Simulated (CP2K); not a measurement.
CaO2:

```
CELL_PARAMETERS angstrom
4.08084 0.00000 0.00000
1.44413 3.81677 0.00000
-2.76249 -1.90839 2.31948
ATOMIC_POSITIONS crystal
Ca 0.50000 0.50000 0.00000
O 0.11205 0.11205 0.00000
O 0.88795 0.88795 0.00000
```

The cell comes from a database or a generator and needn't be the stable form of this composition.

Base run:

```yaml
Program: CP2K 2026.2
Functional: AM05
Potentials_or_basis: POTENTIAL_UZH Ca GTH-PBE-q10, O GTH-PBE-q6; TZVP-MOLOPT-PBE-GTH basis
Density_cutoff: 11565 eV
k_mesh: 11 × 11 × 11
Occupations: fermi-dirac, width 0.05 eV
Spin: no spin polarisation
```

Its results: band gap on the k mesh 2.78 eV, indirect (least direct gap 2.94 eV); pressure 0.7 GPa; largest force 0.036 eV/Å.

**Question.** The run is repeated on the same cell with these changes: functional from AM05 to LDA. What comes out?

**Answer.** Band gap on the k mesh 2.67 eV, indirect (least direct gap 2.84 eV); pressure -4.5 GPa; largest force 0.003 eV/Å.

LDA binds more tightly than AM05, so the same cell stands under less pressure.

Caveats: the potentials were made for another functional, which shifts forces and pressure; the basis of atomic orbitals isn't converged, which shifts pressures, moduli and gaps; an odd mesh through Γ misses points on the zone boundary, where band edges often lie (some runs).

Wall time of the runs with 3 atoms in the input: LDA band structure, 62 s; AM05 single point, 71 s. They ran on one thread of Arm Neoverse V2. Launch command of the longer: `OMP_NUM_THREADS=1 cp2k.psmp -i cao2_scf.inp -o cao2_scf.out`. The times give a sense of scale, and aren't a controlled comparison. The hosts were shared with other jobs.
